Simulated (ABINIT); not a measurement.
# Cu3N (Pm-3m) in ABINIT: settings compared, part 2 of 2

ABINIT 10.8.3 (patched build).

## (5) Equation of state, RPBE

The input, run.abi:

```
# Datasets: one volume each
ndtset 7
getwfk -1
scalecart1 3*0.9795861087
scalecart2 3*0.9864848297
scalecart3 3*0.9932883884
scalecart4 3*1.0000000000
scalecart5 3*1.0066227096
scalecart6 3*1.0131594038
scalecart7 3*1.0196128224

# Pseudopotentials
pp_dirpath "./"
pseudos "Cu.GGA_PBE-dft.xml, N.GGA_PBE-dft.xml"

# Structure
acell 3*1.0 Angstrom
rprim
     3.8070000000     0.0000000000     0.0000000000
     0.0000000000     3.8070000000     0.0000000000
     0.0000000000     0.0000000000     3.8070000000
ntypat 2
znucl 29 7
natom 4
typat 1 1 1 2
xred
     0.0000000000     0.0000000000     0.5000000000
     0.0000000000     0.5000000000     0.0000000000
     0.5000000000     0.0000000000     0.0000000000
     0.0000000000     0.0000000000     0.0000000000

# Plane-wave basis
ecut 19.0
pawecutdg 38.0
pawxcdev 0
pawovlp -1

# k points
kptopt 1
ngkpt 7 7 7
nshiftk 1
shiftk 0.0 0.0 0.0

# Exchange and correlation
ixc 15

# Bands and occupations
nband 38
occopt 3
tsmear 0.05 eV

# SCF cycle
nstep 100
tolvrs 1.0e-9

# Output
iomode 3
prtwf 1
prtden 0
prteig 0
prtebands 0
```

Potentials or basis: unnamed-code PAW PBE default generated set, frozen core.

Command:

```console
$ abinit run.abi > log 2>&1
```

run.abo:

```text
[... set-up lines left out ...]
 ETOT  1  -599.60965870451    -5.996E+02 7.288E+00 8.145E+01
 ETOT  2  -603.85653539374    -4.247E+00 2.733E-01 1.327E+02
 ETOT  3  -603.54444936162     3.121E-01 1.275E-01 2.004E+00
 ETOT  4  -603.54772378766    -3.274E-03 2.293E-02 9.105E-01
 ETOT  5  -603.54927592480    -1.552E-03 7.683E-03 1.464E+00
 ETOT  6  -603.54650983521     2.766E-03 8.430E-03 1.356E-01
 ETOT  7  -603.54643794838     7.189E-05 7.475E-04 2.829E-02
 ETOT  8  -603.54642272386     1.522E-05 8.977E-04 3.536E-04
 ETOT  9  -603.54642875891    -6.035E-06 2.041E-03 2.479E-03
 ETOT 10  -603.54642543272     3.326E-06 3.634E-03 4.257E-05
 ETOT 11  -603.54642547086    -3.814E-08 1.410E-02 8.188E-06
 ETOT 12  -603.54642547871    -7.852E-09 1.252E-02 6.830E-06
 ETOT 13  -603.54642546879     9.917E-09 9.345E-03 3.421E-07
 ETOT 14  -603.54642546806     7.294E-10 4.361E-03 8.886E-08
 ETOT 15  -603.54642546800     6.366E-11 1.739E-03 6.094E-09
 ETOT 16  -603.54642546798     1.546E-11 6.163E-04 4.532E-10

 At SCF step   16       nres2   =  4.53E-10 < tolvrs=  1.00E-09 =>converged.
[... 1381 lines left out ...]
--- !EnergyTermsWithPAWCore
iteration_state     : {dtset: 7, }
comment             : 'Components of total free energy, including PAW core contributions'
Total energy        : -4.97570449011934E+03
Total energy DC     : -4.97570448080352E+03
Total energy (eV)   : -1.35395816726499E+05
Total energy DC (eV): -1.35395816473003E+05
...

 Cartesian components of stress tensor (hartree/bohr^3)
  sigma(1 1)=  3.38061248E-05  sigma(3 2)=  0.00000000E+00
  sigma(2 2)=  3.38061248E-05  sigma(3 1)=  0.00000000E+00
  sigma(3 3)=  3.38061248E-05  sigma(2 1)=  0.00000000E+00

-Cartesian components of stress tensor (GPa)         [Pressure= -9.9461E-01 GPa]
- sigma(1 1)=  9.94610529E-01  sigma(3 2)=  0.00000000E+00
- sigma(2 2)=  9.94610529E-01  sigma(3 1)=  0.00000000E+00
- sigma(3 3)=  9.94610529E-01  sigma(2 1)=  0.00000000E+00

== END DATASET(S) ==============================================================
================================================================================

 -outvars: echo values of variables after computation  --------
            acell      1.8897261259E+00  1.8897261259E+00  1.8897261259E+00 Bohr
           etotal1    -6.0354642547E+02
           etotal2    -6.0354976257E+02
           etotal3    -6.0355227866E+02
           etotal4    -6.0355405919E+02
           etotal5    -6.0355517520E+02
           etotal6    -6.0355570884E+02
           etotal7    -6.0355571454E+02
            fcart1    -0.0000000000E+00 -0.0000000000E+00 -0.0000000000E+00
                      -0.0000000000E+00 -0.0000000000E+00 -0.0000000000E+00
                      -0.0000000000E+00 -0.0000000000E+00 -0.0000000000E+00
                      -0.0000000000E+00 -0.0000000000E+00 -0.0000000000E+00
            fcart2    -0.0000000000E+00 -0.0000000000E+00 -0.0000000000E+00
                      -0.0000000000E+00 -0.0000000000E+00 -0.0000000000E+00
                      -0.0000000000E+00 -0.0000000000E+00 -0.0000000000E+00
                      -0.0000000000E+00 -0.0000000000E+00 -0.0000000000E+00
            fcart3    -0.0000000000E+00 -0.0000000000E+00 -0.0000000000E+00
                      -0.0000000000E+00 -0.0000000000E+00 -0.0000000000E+00
                      -0.0000000000E+00 -0.0000000000E+00 -0.0000000000E+00
                      -0.0000000000E+00 -0.0000000000E+00 -0.0000000000E+00
            fcart4    -0.0000000000E+00 -0.0000000000E+00 -0.0000000000E+00
                      -0.0000000000E+00 -0.0000000000E+00 -0.0000000000E+00
                      -0.0000000000E+00 -0.0000000000E+00 -0.0000000000E+00
                      -0.0000000000E+00 -0.0000000000E+00 -0.0000000000E+00
            fcart5    -0.0000000000E+00 -0.0000000000E+00 -0.0000000000E+00
                      -0.0000000000E+00 -0.0000000000E+00 -0.0000000000E+00
                      -0.0000000000E+00 -0.0000000000E+00 -0.0000000000E+00
                      -0.0000000000E+00 -0.0000000000E+00 -0.0000000000E+00
            fcart6    -0.0000000000E+00 -0.0000000000E+00 -0.0000000000E+00
                      -0.0000000000E+00 -0.0000000000E+00 -0.0000000000E+00
                      -0.0000000000E+00 -0.0000000000E+00 -0.0000000000E+00
[... 44 lines left out ...]
           xangst2     0.0000000000E+00  0.0000000000E+00  1.8777738733E+00
                       0.0000000000E+00  1.8777738733E+00  0.0000000000E+00
                       1.8777738733E+00  0.0000000000E+00  0.0000000000E+00
                       0.0000000000E+00  0.0000000000E+00  0.0000000000E+00
           xangst3     0.0000000000E+00  0.0000000000E+00  1.8907244473E+00
                       0.0000000000E+00  1.8907244473E+00  0.0000000000E+00
                       1.8907244473E+00  0.0000000000E+00  0.0000000000E+00
                       0.0000000000E+00  0.0000000000E+00  0.0000000000E+00
           xangst4     0.0000000000E+00  0.0000000000E+00  1.9035000000E+00
                       0.0000000000E+00  1.9035000000E+00  0.0000000000E+00
                       1.9035000000E+00  0.0000000000E+00  0.0000000000E+00
                       0.0000000000E+00  0.0000000000E+00  0.0000000000E+00
           xangst5     0.0000000000E+00  0.0000000000E+00  1.9161063277E+00
                       0.0000000000E+00  1.9161063277E+00  0.0000000000E+00
                       1.9161063277E+00  0.0000000000E+00  0.0000000000E+00
                       0.0000000000E+00  0.0000000000E+00  0.0000000000E+00
           xangst6     0.0000000000E+00  0.0000000000E+00  1.9285489251E+00
                       0.0000000000E+00  1.9285489251E+00  0.0000000000E+00
                       1.9285489251E+00  0.0000000000E+00  0.0000000000E+00
                       0.0000000000E+00  0.0000000000E+00  0.0000000000E+00
           xangst7     0.0000000000E+00  0.0000000000E+00  1.9408330074E+00
                       0.0000000000E+00  1.9408330074E+00  0.0000000000E+00
                       1.9408330074E+00  0.0000000000E+00  0.0000000000E+00
                       0.0000000000E+00  0.0000000000E+00  0.0000000000E+00
             xred      0.0000000000E+00  0.0000000000E+00  5.0000000000E-01
                       0.0000000000E+00  5.0000000000E-01  0.0000000000E+00
                       5.0000000000E-01  0.0000000000E+00  0.0000000000E+00
                       0.0000000000E+00  0.0000000000E+00  0.0000000000E+00
 Calculation completed.
```

Results:

```yaml
Equilibrium_volume: 14.49 Å³/atom
Bulk_modulus: 103 GPa
Pressure_derivative_of_the_bulk_modulus: 4.8
```

Energy against volume, from the lowest point:
| volume (Å³/atom) | energy (meV/atom) |
| --- | --- |
| 12.966 | 63.19 |
| 13.242 | 40.49 |
| 13.518 | 23.37 |
| 13.794 | 11.26 |
| 14.070 | 3.67 |
| 14.346 | 0.04 |
| 14.622 | 0.00 |

Caveat: the atomic spheres overlap; pressures at fixed basis lie under the slope of the energies; the PAW data sets were made with another functional, which shifts forces and pressure a little; the run has no spin polarisation. Zero-point motion and thermal expansion aren't in these numbers.

## (6) Equation of state, BLYP

run.abi: that of step 5 with these lines changed.

```diff
@@ -44,3 +44,3 @@
 # Exchange and correlation
-ixc 15
+ixc -106131
```

Potentials or basis: unnamed-code PAW PBE default generated set, frozen core.

Command:

```console
$ abinit run.abi > log 2>&1
```

run.abo:

```text
[... set-up lines left out ...]
 ETOT  1  -599.98746434902    -6.000E+02 5.643E+00 8.466E+01
 ETOT  2  -604.11021704971    -4.123E+00 3.486E-01 1.323E+02
 ETOT  3  -603.79693123102     3.133E-01 8.765E-02 2.395E+00
 ETOT  4  -603.80007887190    -3.148E-03 1.919E-02 7.506E-01
 ETOT  5  -603.80150886346    -1.430E-03 1.071E-02 1.579E+00
 ETOT  6  -603.79854130989     2.968E-03 2.698E-02 1.615E-01
 ETOT  7  -603.79839727411     1.440E-04 1.355E-03 2.932E-02
 ETOT  8  -603.79836355838     3.372E-05 2.286E-03 2.012E-03
 ETOT  9  -603.79836899555    -5.437E-06 9.117E-04 2.466E-03
 ETOT 10  -603.79836523217     3.763E-06 3.567E-04 2.173E-05
 ETOT 11  -603.79836528246    -5.029E-08 4.869E-04 1.049E-05
 ETOT 12  -603.79836530966    -2.720E-08 2.012E-04 2.275E-05
 ETOT 13  -603.79836526341     4.625E-08 2.734E-04 1.148E-07
 ETOT 14  -603.79836526390    -4.911E-10 1.122E-04 4.769E-08
 ETOT 15  -603.79836526379     1.102E-10 1.538E-04 4.808E-10

 At SCF step   15       nres2   =  4.81E-10 < tolvrs=  1.00E-09 =>converged.

 Cartesian components of stress tensor (hartree/bohr^3)
  sigma(1 1)= -5.88273350E-04  sigma(3 2)=  0.00000000E+00
  sigma(2 2)= -5.88273350E-04  sigma(3 1)=  0.00000000E+00
  sigma(3 3)= -5.88273350E-04  sigma(2 1)=  0.00000000E+00
[... 1360 lines left out ...]
--- !EnergyTermsWithPAWCore
iteration_state     : {dtset: 7, }
comment             : 'Components of total free energy, including PAW core contributions'
Total energy        : -4.97613438038936E+03
Total energy DC     : -4.97613437725481E+03
Total energy (eV)   : -1.35407514636680E+05
Total energy DC (eV): -1.35407514551385E+05
...

 Cartesian components of stress tensor (hartree/bohr^3)
  sigma(1 1)= -2.66864506E-05  sigma(3 2)=  0.00000000E+00
  sigma(2 2)= -2.66864506E-05  sigma(3 1)=  0.00000000E+00
  sigma(3 3)= -2.66864506E-05  sigma(2 1)=  0.00000000E+00

-Cartesian components of stress tensor (GPa)         [Pressure=  7.8514E-01 GPa]
- sigma(1 1)= -7.85142484E-01  sigma(3 2)=  0.00000000E+00
- sigma(2 2)= -7.85142484E-01  sigma(3 1)=  0.00000000E+00
- sigma(3 3)= -7.85142484E-01  sigma(2 1)=  0.00000000E+00

== END DATASET(S) ==============================================================
================================================================================

 -outvars: echo values of variables after computation  --------
            acell      1.8897261259E+00  1.8897261259E+00  1.8897261259E+00 Bohr
           etotal1    -6.0379836526E+02
           etotal2    -6.0380229540E+02
           etotal3    -6.0380537371E+02
           etotal4    -6.0380768782E+02
           etotal5    -6.0380931105E+02
           etotal6    -6.0381032593E+02
           etotal7    -6.0381078905E+02
            fcart1    -0.0000000000E+00 -0.0000000000E+00 -0.0000000000E+00
                      -0.0000000000E+00 -0.0000000000E+00 -0.0000000000E+00
                      -0.0000000000E+00 -0.0000000000E+00 -0.0000000000E+00
                      -0.0000000000E+00 -0.0000000000E+00 -0.0000000000E+00
            fcart2    -0.0000000000E+00 -0.0000000000E+00 -0.0000000000E+00
                      -0.0000000000E+00 -0.0000000000E+00 -0.0000000000E+00
                      -0.0000000000E+00 -0.0000000000E+00 -0.0000000000E+00
                      -0.0000000000E+00 -0.0000000000E+00 -0.0000000000E+00
            fcart3    -0.0000000000E+00 -0.0000000000E+00 -0.0000000000E+00
                      -0.0000000000E+00 -0.0000000000E+00 -0.0000000000E+00
                      -0.0000000000E+00 -0.0000000000E+00 -0.0000000000E+00
                      -0.0000000000E+00 -0.0000000000E+00 -0.0000000000E+00
            fcart4    -0.0000000000E+00 -0.0000000000E+00 -0.0000000000E+00
                      -0.0000000000E+00 -0.0000000000E+00 -0.0000000000E+00
                      -0.0000000000E+00 -0.0000000000E+00 -0.0000000000E+00
                      -0.0000000000E+00 -0.0000000000E+00 -0.0000000000E+00
            fcart5    -0.0000000000E+00 -0.0000000000E+00 -0.0000000000E+00
                      -0.0000000000E+00 -0.0000000000E+00 -0.0000000000E+00
                      -0.0000000000E+00 -0.0000000000E+00 -0.0000000000E+00
                      -0.0000000000E+00 -0.0000000000E+00 -0.0000000000E+00
            fcart6    -0.0000000000E+00 -0.0000000000E+00 -0.0000000000E+00
                      -0.0000000000E+00 -0.0000000000E+00 -0.0000000000E+00
                      -0.0000000000E+00 -0.0000000000E+00 -0.0000000000E+00
[... 44 lines left out ...]
           xangst2     0.0000000000E+00  0.0000000000E+00  1.8777738733E+00
                       0.0000000000E+00  1.8777738733E+00  0.0000000000E+00
                       1.8777738733E+00  0.0000000000E+00  0.0000000000E+00
                       0.0000000000E+00  0.0000000000E+00  0.0000000000E+00
           xangst3     0.0000000000E+00  0.0000000000E+00  1.8907244473E+00
                       0.0000000000E+00  1.8907244473E+00  0.0000000000E+00
                       1.8907244473E+00  0.0000000000E+00  0.0000000000E+00
                       0.0000000000E+00  0.0000000000E+00  0.0000000000E+00
           xangst4     0.0000000000E+00  0.0000000000E+00  1.9035000000E+00
                       0.0000000000E+00  1.9035000000E+00  0.0000000000E+00
                       1.9035000000E+00  0.0000000000E+00  0.0000000000E+00
                       0.0000000000E+00  0.0000000000E+00  0.0000000000E+00
           xangst5     0.0000000000E+00  0.0000000000E+00  1.9161063277E+00
                       0.0000000000E+00  1.9161063277E+00  0.0000000000E+00
                       1.9161063277E+00  0.0000000000E+00  0.0000000000E+00
                       0.0000000000E+00  0.0000000000E+00  0.0000000000E+00
           xangst6     0.0000000000E+00  0.0000000000E+00  1.9285489251E+00
                       0.0000000000E+00  1.9285489251E+00  0.0000000000E+00
                       1.9285489251E+00  0.0000000000E+00  0.0000000000E+00
                       0.0000000000E+00  0.0000000000E+00  0.0000000000E+00
           xangst7     0.0000000000E+00  0.0000000000E+00  1.9408330074E+00
                       0.0000000000E+00  1.9408330074E+00  0.0000000000E+00
                       1.9408330074E+00  0.0000000000E+00  0.0000000000E+00
                       0.0000000000E+00  0.0000000000E+00  0.0000000000E+00
             xred      0.0000000000E+00  0.0000000000E+00  5.0000000000E-01
                       0.0000000000E+00  5.0000000000E-01  0.0000000000E+00
                       5.0000000000E-01  0.0000000000E+00  0.0000000000E+00
                       0.0000000000E+00  0.0000000000E+00  0.0000000000E+00
 Calculation completed.
```

What came out:

| Quantity | Value |
| --- | --- |
| Equilibrium volume | 14.74 Å³/atom (rough: see the caveat) |
| Bulk modulus | 99 GPa (rough) |

Energy against volume, from the lowest point:
```tsv
volume (Å³/atom)	energy (meV/atom)
12.966	84.52
13.242	57.78
13.518	36.84
13.794	21.10
14.070	10.05
14.346	3.15
14.622	0.00
```

Caveat: the atomic spheres overlap; pressures at fixed basis lie under the slope of the energies; the minimum lies near or beyond the end of the volumes run; the PAW data sets were made with another functional, which shifts forces and pressure a little; the run has no spin polarisation.

## (7) Overview

```tsv
level	V0 of scaled cells (Å³/atom)	B0 (GPa)
PBE	14.01	116
LDA	-	-
PBEsol	13.34	135
RPBE	14.49	103
BLYP	-	-
```

Alike in all rows: task equation of state; potentials or basis unnamed-code PAW PBE default generated set, frozen core; no spin polarisation; cell as given; k mesh 7 × 7 × 7; cutoff (eV) 517; smearing fermi-dirac 0.05 eV.

Caveats: the atomic spheres overlap; pressures at fixed basis lie under the slope of the energies; the run has no spin polarisation; the PAW data sets were made with another functional, which shifts forces and pressure a little (some runs); the minimum lies near or beyond the end of the volumes run (some runs).

Total energies depend on the potentials used, so only differences within one code and one set of settings carry meaning.
